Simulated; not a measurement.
**Does relaxation matter for the field gradients of Si3N4 with an N vacancy?**

Start: a supercell of Si3N4 (space group P6_3/m) built from an entry of the Crystallography Open Database (COD; perhaps a calculated or model structure), with all atoms left at the host's positions.

Space group Pm (No. 6); a = 7.6044, b = 8.7189, c = 7.6044 Å, β = 120.00°.

| site | Wyckoff | site symmetry | x | y | z |
| --- | --- | --- | --- | --- | --- |
| Si1 | 1b | m | 0.4061 | 0.5000 | 0.2315 |
| Si2 | 2c | 1 | 0.4061 | 0.1667 | 0.2315 |
| Si4 | 2c | 1 | 0.1746 | 0.3333 | 0.4061 |
| Si5 | 1a | m | 0.1746 | 0.0000 | 0.4061 |
| Si7 | 1b | m | 0.7685 | 0.5000 | 0.1746 |
| Si8 | 2c | 1 | 0.7685 | 0.1667 | 0.1746 |
| Si10 | 2c | 1 | 0.5939 | 0.3333 | 0.7685 |
| Si11 | 1a | m | 0.5939 | 0.0000 | 0.7685 |
| Si13 | 1b | m | 0.8254 | 0.5000 | 0.5939 |
| Si14 | 2c | 1 | 0.8254 | 0.1667 | 0.5939 |
| Si16 | 2c | 1 | 0.2315 | 0.3333 | 0.8254 |
| Si17 | 1a | m | 0.2315 | 0.0000 | 0.8254 |
| N19 | 2c | 1 | 0.2997 | 0.1667 | 0.9695 |
| N21 | 2c | 1 | 0.3302 | 0.3333 | 0.2997 |
| N22 | 1a | m | 0.3302 | 0.0000 | 0.2997 |
| N24 | 1b | m | 0.0305 | 0.5000 | 0.3302 |
| N25 | 2c | 1 | 0.0305 | 0.1667 | 0.3302 |
| N27 | 2c | 1 | 0.7003 | 0.3333 | 0.0305 |
| N28 | 1a | m | 0.7003 | 0.0000 | 0.0305 |
| N30 | 1b | m | 0.6698 | 0.5000 | 0.7003 |
| N31 | 2c | 1 | 0.6698 | 0.1667 | 0.7003 |
| N33 | 2c | 1 | 0.9695 | 0.3333 | 0.6698 |
| N34 | 1a | m | 0.9695 | 0.0000 | 0.6698 |
| N36 | 1b | m | 0.6667 | 0.5000 | 0.3333 |
| N37 | 2c | 1 | 0.6667 | 0.1667 | 0.3333 |
| N39 | 2c | 1 | 0.3333 | 0.3333 | 0.6667 |
| N40 | 1a | m | 0.3333 | 0.0000 | 0.6667 |

One atom of each set is listed; the run and its k-mesh use a cell of 41 atoms with edges of 7.60, 7.60, 8.72 Å.

All values are calculated (DFT, PBE, plane waves and PAW, scalar-relativistic, 420 eV cutoff, Γ-centred 3×3×2 k-points, Fermi–Dirac smearing 0.01 eV, cell charge +3), not measured.

The largest force at the start is 1.0 eV/Å. Relaxing the ions at fixed cell moves them by 0.055 Å at most (atom 21, N) and 0.030 Å rms.

```tsv
site	moved (Å)	first shell before	first shell after	V_zz before (10²¹ V/m²)	η before
Si1	0.032	3 N at 1.73–1.74 Å	3 N at 1.71–1.72 Å	5.91	0.06
Si2	0.002	4 N at 1.73–1.74 Å	4 N at 1.73–1.74 Å	0.96	0.29
Si4	0.033	4 N at 1.73–1.74 Å	4 N at 1.72–1.75 Å	1.07	0.30
Si5	0.018	4 N at 1.73–1.74 Å	4 N at 1.73–1.74 Å	0.92	0.10
Si7	0.036	4 N at 1.73–1.74 Å	4 N at 1.72–1.74 Å	0.71	0.07
Si8	0.008	4 N at 1.73–1.74 Å	4 N at 1.73–1.74 Å	0.85	0.07
Si10	0.020	4 N at 1.73–1.74 Å	4 N at 1.73–1.75 Å	0.80	0.15
Si11	0.011	4 N at 1.73–1.74 Å	4 N at 1.73–1.74 Å	0.86	0.13
Si13	0.005	4 N at 1.73–1.74 Å	4 N at 1.72–1.77 Å	0.48	0.86
Si14	0.043	4 N at 1.73–1.74 Å	4 N at 1.73–1.75 Å	0.88	0.46
Si16	0.037	3 N at 1.73–1.74 Å	3 N at 1.73–1.74 Å	4.75	0.25
N21	0.055	3 Si at 1.74 Å	3 Si at 1.71–1.75 Å	-4.02	0.40
N24	0.019	3 Si at 1.74 Å	3 Si at 1.72 Å	-4.04	0.07
N36	0.037	3 Si at 1.73 Å	3 Si at 1.72–1.77 Å	-3.51	0.65
N39	0.033	3 Si at 1.73 Å	3 Si at 1.74–1.75 Å	-3.05	0.58
```

Problem. How do the gradients change?

Solution. 

```
site  V_zz after  η after  change of V_zz
 Si1        7.20     0.13           +1.29
 Si2        0.91     0.17           -0.05
 Si4       -1.34     0.85               –
 Si5        0.82     0.46           -0.10
 Si7        0.83     0.63               –
 Si8        0.59     0.85           -0.26
Si10       -0.76     0.15               –
Si11        0.80     0.42           -0.06
Si13        0.64     0.40               –
Si14        0.63     0.68           -0.25
Si16        4.13     0.16           -0.62
 N21       -4.21     0.32           -0.19
 N24       -4.54     0.12           -0.50
 N36       -2.47     0.91           +1.04
 N39       -2.19     0.79           +0.86
```

The largest change of V_zz along a kept axis is on Si1, from 5.91 to 7.20. In per cent, |V_zz| changes by -13 to +22 on Si, -30 to +12 on N (all sites that start above 2). Where |V_zz| stays above 0.1 and the axes keep their order, η moves most on Si8, from 0.07 to 0.85. On Si2, Si5, Si14, Si11 V_xx and V_yy change places (or their axes turn by over 50°), so the two values of η hide a larger change. On Si4, Si10, Si7, Si13 the largest principal value lies along another axis in the second run, so the two V_zz can't be compared directly. The table leaves out 12 of the 27 sites, with |V_zz| up to 4.60; their tensors move by 0.81 at most along any direction. The statements above cover all sites. The host's own positions weren't relaxed first, so part of the change far from the defect can be the host's relaxation.

The run isn't spin-polarised, and a state with spin may lie lower. The defect repeats with the cell of 41 atoms, so it feels its images: sites between two images don't show the values beside a lone defect, and zeros or small values of η there can come from the images' arrangement. N and Si carry a gradient in the pure host already, so the values there aren't the defect's effect alone. A uniform background compensates the cell's charge. The defect cell has no gap above 0.1 eV on its mesh, so the values can hang on the smearing and the k-mesh. The cell keeps the host's lattice, where the PBE pressure is 9 GPa (in a charged cell this depends on the convention for the mean potential).
Before: The neighbours have not yet relaxed around the defect (largest force 1.0 eV/Å), so a real crystal will differ.
After: The relaxation keeps the symmetry of the vacancy's site, so distortions that break it, Jahn–Teller ones too, aren't explored.

Of two timed runs behind this (inputs of 41 atoms), the shorter needed 2.4 min of wall time and the longer 7.3 min, on one thread of Arm Neoverse V1. Launch command: `dft run input.yaml --threads 1 --pin off --max-ram 3072MiB --backend cpu --events-out ev --progress --plain --runs-dir out`. The machines were shared with other jobs. The program was a development build.
